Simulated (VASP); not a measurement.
Mn3SnN:

```
Sn Mn N
1.0
     4.06000    0.00000    0.00000
     0.00000    4.06000    0.00000
     0.00000    0.00000    4.06000
Sn Mn N
1 3 1
Direct
  0.00000 0.00000 0.00000
  0.50000 0.50000 0.00000
  0.50000 0.00000 0.50000
  0.00000 0.50000 0.50000
  0.50000 0.50000 0.50000
```

| Quantity | Value |
| --- | --- |
| Program | VASP 6.6.1 |
| Task | single point |
| Functional | r2SCAN |
| Potentials or basis | VASP PAW PBE potentials, release 64 (Sn_d, Mn_pv, N) |
| Cutoff | 900 eV |
| k mesh | 6 × 6 × 6 |
| Occupations | gaussian, width 0.02 eV |
| Spin | collinear spin, ferromagnetic start |
| Starting moments | [0.0, 4.0, 4.0, 4.0, 0.0] μB |

On this cell: pressure 3.8 GPa; largest force zero by symmetry; net moment 10.17 μB per cell; site moments Sn -0.18; Mn +3.42; N -0.04 μB; band gap on the k mesh none (metal or under the smearing width).

The same run follows on a disturbed copy (grid = ENCUT=900 k=6x6x6 ISMEAR=0 SIGMA=0.02 PREC=Accurate EDIFF=1e-08 LREAL=False ADDGRID=False LASPH=True; atoms moved at random, drawn with an rms of 0.1 Å):

```
Sn Mn N
1.0
     4.06000    0.00000    0.00000
     0.00000    4.06000    0.00000
     0.00000    0.00000    4.06000
Sn Mn N
1 3 1
Direct
  0.98919 0.02058 0.02840
  0.52300 0.49888 0.00519
  0.48764 0.99615 0.47320
  0.99799 0.48135 0.52340
  0.47774 0.51154 0.50469
```

Problem. What changes?

Solution. The energy (extrapolated to zero smearing) moves by +46.2 meV/atom; pressure 5.4 GPa; largest force 1.087 eV/Å; net moment 10.14 μB per cell; site moments Sn -0.19; Mn +3.42, +3.40; N -0.05 μB; band gap on the k mesh none (metal or under the smearing width).

Forces in eV/Å, atoms in the order of the input:
```
Sn   0.207 -0.686 -0.817
Mn  -0.516  0.139 -0.115
Mn   0.265  0.533  0.881
Mn  -0.752  0.437 -0.235
N    0.796 -0.423  0.285
```

Stress tensor (GPa, compression positive):
```
 5.92 -0.15 -0.46
-0.15  4.37 -0.40
-0.46 -0.40  5.84
```

Caveats: the PAW data sets were made with another functional, which shifts forces and pressure a little; only a ferromagnetic start was run, and an antiferromagnetic order may lie lower in energy.

Of two timed runs behind this (r2SCAN single point; inputs of 5 atoms), the shorter took 7.2 min of wall time and the longer 44 min, on one MPI rank of Intel Xeon 6975P-C (Granite Rapids). Launch command: `mpirun -np 1 vasp_std > vasp.out`. The hosts were shared with other jobs, which can slow a run.
